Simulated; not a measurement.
A run of the program is set up as follows.

Contents of input.yaml:

```yaml
crystal:
  lattice:
    - [4.1681106533, 0.0, 0.0]
    - [-2.0840553266, 3.6096897115, 0.0]
    - [0.0, 0.0, 6.83999007]
  atoms:
    - { symbol: In, position: [0.3333333333, 0.6666666667, 0.00019625] }
    - { symbol: In, position: [0.6666666667, 0.3333333333, 0.50019625] }
    - { symbol: P, position: [0.3333333333, 0.6666666667, 0.37480475] }
    - { symbol: P, position: [0.6666666667, 0.3333333333, 0.87480475] }
hamiltonian:
  xc: r2scan
  pseudopotentials: { kind: paw }
  dispersion: rvv10
kpoints:
  mp_grid: { grid: [7, 7, 4] }
scf:
  occupations: { method: fermi_dirac, width: 0.05 }
output:
  forces: true
  stress: true
relax:
  f_tol: 0.01
  max_steps: 40
  cell: { stress_tol: 0.05 }
```

Potentials or basis: built-in PAW.

Run with:

```console
$ dft run input.yaml --threads 2 --pin off --max-ram 5120MiB --backend cpu --events-out ev --progress --plain --runs-dir out
```

(1) Estimate the relaxed cell.

(2) Estimate the band gap on the k mesh.

(3) Predict the space group after relaxing (to 0.05 Å).

(4) Predict the relaxed volume.

Results:

(1) a = 4.154 Å, b = 4.154 Å, c = 6.823 Å, α = 90.00°, β = 90.00°, γ = 120.00°.

(2) 1.13 eV.

(3) P6_3mc (No. 186).

(4) 25.49 Å³/atom.

Caveat: odd divisions of the mesh miss points on the zone boundary, where band edges often lie, so the gap on the mesh can be too wide; the plane-wave basis is chosen anew once the cell has moved, so the energies of steps on either side of that aren't comparable; spin-orbit coupling is left out, which moves the levels of the heavy elements; the PAW data sets come from PBE, with cores solved anew for the run's functional, which leaves a small shift of forces and pressure.

Timing: the run behind this (4 atoms in its input) needed 80 s (wall time) on 2 threads of Intel Xeon at 2.5 GHz (Skylake/Cascade Lake), with a peak memory of 0.72 GiB. The host was shared, so the time is rough. The program was a development build.
